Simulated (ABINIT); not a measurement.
SiOs:

```
CELL_PARAMETERS angstrom
2.93642 0.00000 0.00000
0.00000 2.93642 0.00000
0.00000 0.00000 2.93642
ATOMIC_POSITIONS crystal
Os 0.00000 0.00000 0.00000
Si 0.50000 0.50000 0.50000
```

The cell comes from a database or a generator and needn't be the stable form of this composition.

The cell isn't the ideal one: cell relaxed.

Base run:

* Program: ABINIT 10.8.3 (patched build)
* Functional: PBEsol
* Potentials or basis: PseudoDojo NC SR PBEsol v0.4.1 standard
* Cutoff: 1007 eV
* k mesh: 7 × 7 × 7
* Occupations: fermi-dirac, width 0.05 eV
* Spin: no spin polarisation

Its results: pressure 0.0 GPa.

**Question.** The run is repeated on the same cell with these changes: k mesh from 7 × 7 × 7 to 10 × 10 × 10, shifted. What comes out?

**Answer.** Pressure -0.5 GPa.

Time and hardware: of two timed runs behind this (inputs of 2 atoms), the shorter needed 11 s of wall time and the longer 87 s, on one thread of Arm Neoverse V2. Among them: PBEsol single point, 11 s. The hosts were shared with other jobs.
